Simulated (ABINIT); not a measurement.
TiS2:

```xyz
3
Lattice="3.4120 0.0000 0.0000 -1.7060 2.9549 0.0000 0.0000 0.0000 5.6950" Properties=species:S:1:pos:R:3 pbc="T T T"
Ti    0.0000    0.0000    0.0000
S     1.7060    0.9850    4.2713
S     0.0000    1.9699    1.4238
```

Base run:

| Quantity | Value |
| --- | --- |
| Program | ABINIT 10.8.3 (patched build) |
| Functional | revPBE |
| Potentials or basis | JTH PAW PBE v2.0 |
| Cutoff | 544 eV |
| k mesh | 9 × 9 × 5 |
| Occupations | fermi-dirac, width 0.05 eV |
| Spin | no spin polarisation |

Its results: band gap on the k mesh none (metal or under the smearing width); pressure 2.4 GPa; largest force 0.083 eV/Å.

Question: The run is repeated on the same cell with these changes: functional from revPBE to HCTH407. What comes out?

Answer: Band gap on the k mesh none (metal or under the smearing width); pressure 2.0 GPa; largest force 0.560 eV/Å.

Caveats: the PAW data sets were made with another functional, which shifts forces and pressure a little.

Wall times with 3 atoms in the input: revPBE band structure, 1.9 min; HCTH407 band structure, 2.4 min. They ran on one thread of Arm Neoverse V1. Launch command: `abinit run.abi > log 2>&1`. The times give a sense of scale, and aren't a controlled comparison. The hosts were shared, so the times are rough.
